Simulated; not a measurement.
**TiSe2 under changes of volume**

One of the cells (21.671 Å³/atom); the others are scaled copies at fixed shape and fractional positions:

```
CELL_PARAMETERS angstrom
3.53600 0.00000 0.00000
-1.76800 3.06227 0.00000
0.00000 0.00000 6.00400
ATOMIC_POSITIONS crystal
Se 0.66667 0.33333 0.74480
Se 0.33333 0.66667 0.25520
Ti 0.00000 0.00000 0.00000
```

- Program: an electronic-structure code
- Functional: PBE
- Potentials or basis: JTH PAW
- Cutoff: 1230 eV (not typed: the program's choice for these potentials)
- k mesh: 9 × 9 × 5
- Occupations: fermi-dirac, width 0.05 eV
- Spin: no spin polarisation

```csv
volume (Å³/atom),energy over the lowest point (meV/atom),pressure (GPa),largest force (eV/Å)
20.371,?,?,?
20.804,19.95,5.3,0.518
21.237,8.31,3.3,0.293
21.671,1.83,1.5,0.083
22.104,0.00,-0.1,0.112
22.538,2.37,-1.6,0.293
22.971,8.53,-2.9,0.462
```

Question: What does the run at 20.371 Å³/atom give?

Answer: Energy over the lowest point 37.31 meV/atom; pressure 7.6 GPa; largest force 0.761 eV/Å.

Worked out: A Birch-Murnaghan fit of order 3 (a polynomial in V^(-2/3)) to the other rows has its minimum at 22.07 Å³/atom with B0 = V·E''(V) = 80 GPa and B' = 4.2 at fixed shape and positions, which overstates the stiffness. It gives 37.30 meV/atom at 20.371 Å³/atom, against the run's 37.31, and -dE/dV = 7.6 GPa, against 7.6.

Energies are extrapolated to zero smearing.

Caveats: this functional lacks dispersion, which binds the layers, so the pressure and a relaxed spacing across them are unreliable.

Run times: 7 timed runs behind this (PBE single point; inputs of 3 atoms) took 6.1 to 9 s of wall time each (median 6.6 s), on 2 threads of Arm Neoverse V1. Launch command: `dft run input.yaml --threads 2 --pin off --max-ram 5120MiB --backend cpu --events-out ev --progress --plain --runs-dir out`. The hosts were shared with other jobs. The program was a development build.
